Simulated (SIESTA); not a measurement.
**CuO (Tenorite): band structure with PBEsol**

The system is CuO (Tenorite).

```
Cu O
1.0
     2.34185   -1.71130    0.00000
     2.34185    1.71130    0.00000
    -0.85003    0.00000    5.05787
Cu O
2 2
Direct
  0.50000 0.00000 0.50000
  0.00000 0.50000 0.00000
  0.41840 0.58160 0.75000
  0.58160 0.41840 0.25000
```

| Item | Value |
| --- | --- |
| Program | SIESTA 5.4.2 |
| Task | band structure |
| Functional | PBEsol |
| Potentials or basis | PseudoDojo 0.4 standard (PBEsol files) |
| Basis | DZP (energy shift 0.003 Ry; two zetas on semicore shells) |
| Grid cutoff | 800 Ry |
| Energy shift | 0.003 Ry |
| k mesh | 10 × 10 × 5 |
| Occupations | fermi-dirac, width 0.05 eV |
| Spin | no spin polarisation |

* Pressure: -1.5 GPa
* Largest force: 0.206 eV/Å
* Band gap on the k mesh: none (metal or under the smearing width)

Forces in eV/Å, atoms in the order of the input:
```
Cu   0.000  0.000  0.000
Cu   0.000  0.000  0.000
O    0.000 -0.206  0.000
O    0.000  0.206  0.000
```

Stress tensor (GPa, compression positive):
```
-1.15  0.00 -1.43
 0.00 -0.93  0.00
-1.43  0.00 -2.45
```

Levels at the corners of the path, in eV from the Fermi level:
```csv
point,band 23,band 24,band 25,band 26,band 27,band 28
Γ,-2.12,-1.62,0.25,0.96,1.79,6.05
Y,-1.75,-1.13,-0.55,1.09,3.35,8.45
F,-1.33,-1.24,-0.63,0.17,4.30,6.44
L,-1.20,-1.20,-0.46,-0.46,5.33,5.33
I,-1.40,-1.40,-0.31,-0.31,5.98,5.98
I1,-1.40,-1.40,-0.31,-0.31,5.98,5.98
Z,-1.45,-1.45,0.24,0.24,4.00,4.00
F1,-1.33,-1.24,-0.63,0.17,4.30,6.44
Y,-1.75,-1.13,-0.55,1.09,3.35,8.45
X1,-1.43,-1.26,-1.22,0.90,4.91,7.47
X,-1.43,-1.26,-1.22,0.90,4.91,7.47
Γ,-2.12,-1.62,0.25,0.96,1.79,6.05
N,-1.45,-1.34,-0.01,0.26,5.00,6.54
M,-1.70,-1.53,-0.05,0.77,5.17,6.98
Γ,-2.12,-1.62,0.25,0.96,1.79,6.05
```

It took 60 s on 1 thread of Arm Neoverse V1 (shared host), peak memory 0.29 GiB.

Caveat: short orbitals over semicore shells can move pressures by several GPa; the basis of atomic orbitals isn't converged, which shifts pressures, moduli and gaps; the run has no spin polarisation; semilocal functionals often make such compounds metallic where correlation or magnetic order opens a gap, which also shifts bond lengths. With open d or f shells a metallic result of PBEsol can be an artefact of self-interaction; +U or a hybrid may open a gap.
